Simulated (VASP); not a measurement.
# MgSe: band structure

MgSe, Fm-3m (no. 225), 2 atoms in the cell. TB-mBJ; PAW potentials Se, Mg (PBE set).

What the run is for: bands; k points a path segment: 32; Route: KPOINTS_OPT.

## Input

INCAR.step1:
```
SYSTEM = MgSe
ISMEAR = 0 ; SIGMA = 0.03
LWAVE = .TRUE. ; LCHARG = .FALSE.
NBANDS = 26 ; PREC = Accurate
LASPH = .TRUE. ; LREAL = .FALSE.
ALGO = Normal ; EDIFF = 1E-7
NELM = 120 ; GGA_COMPAT = .FALSE.
ENCUT = 500 ; EFERMI = MIDGAP
GGA = PE
```

INCAR.step2, as INCAR.step1 but for:
```
- LWAVE = .TRUE.
- GGA = PE
+ METAGGA = MBJ
+ LWAVE = .FALSE.
+ LMIXTAU = .TRUE.
+ ISTART = 1
```

KPOINTS:
```
Automatic mesh
0
Gamma
  9 9 9
  0 0 0
```

KPOINTS_OPT:
```
path GXWKGLUWLK,UX
32
line-mode
reciprocal
 0.0000000000  0.0000000000  0.0000000000  G
 0.5000000000  0.0000000000  0.5000000000  X

 0.5000000000  0.0000000000  0.5000000000  X
 0.5000000000  0.2500000000  0.7500000000  W

 0.5000000000  0.2500000000  0.7500000000  W
 0.3750000000  0.3750000000  0.7500000000  K

 0.3750000000  0.3750000000  0.7500000000  K
 0.0000000000  0.0000000000  0.0000000000  G

 0.0000000000  0.0000000000  0.0000000000  G
 0.5000000000  0.5000000000  0.5000000000  L

 0.5000000000  0.5000000000  0.5000000000  L
 0.6250000000  0.2500000000  0.6250000000  U

 0.6250000000  0.2500000000  0.6250000000  U
 0.5000000000  0.2500000000  0.7500000000  W

 0.5000000000  0.2500000000  0.7500000000  W
 0.5000000000  0.5000000000  0.5000000000  L

 0.5000000000  0.5000000000  0.5000000000  L
 0.3750000000  0.3750000000  0.7500000000  K

 0.6250000000  0.2500000000  0.6250000000  U
 0.5000000000  0.0000000000  0.5000000000  X
```

POSCAR:
```
MgSe
1.0
    0.0000000000      2.7255000000      2.7255000000
    2.7255000000      0.0000000000      2.7255000000
    2.7255000000      2.7255000000      0.0000000000
Se Mg
1 1
Direct
    0.5000000000      0.5000000000      0.5000000000
    0.0000000000      0.0000000000      0.0000000000
```

Commands (each step's output is kept before the next begins):
```
cat potpaw_PBE.64/Se/POTCAR potpaw_PBE.64/Mg/POTCAR > POTCAR
cp INCAR.step1 INCAR
mpirun -np 1 vasp_std > vasp.out
cp INCAR.step2 INCAR
mpirun -np 1 vasp_std > vasp.out
```

## Result

- Smallest gap over path and mesh (eV): 2.785
- Fermi level (eV): 4.449

VASP 6.6.1 took 113 s on 1 core (Intel Xeon 6975P-C (Granite Rapids)), a shared host.
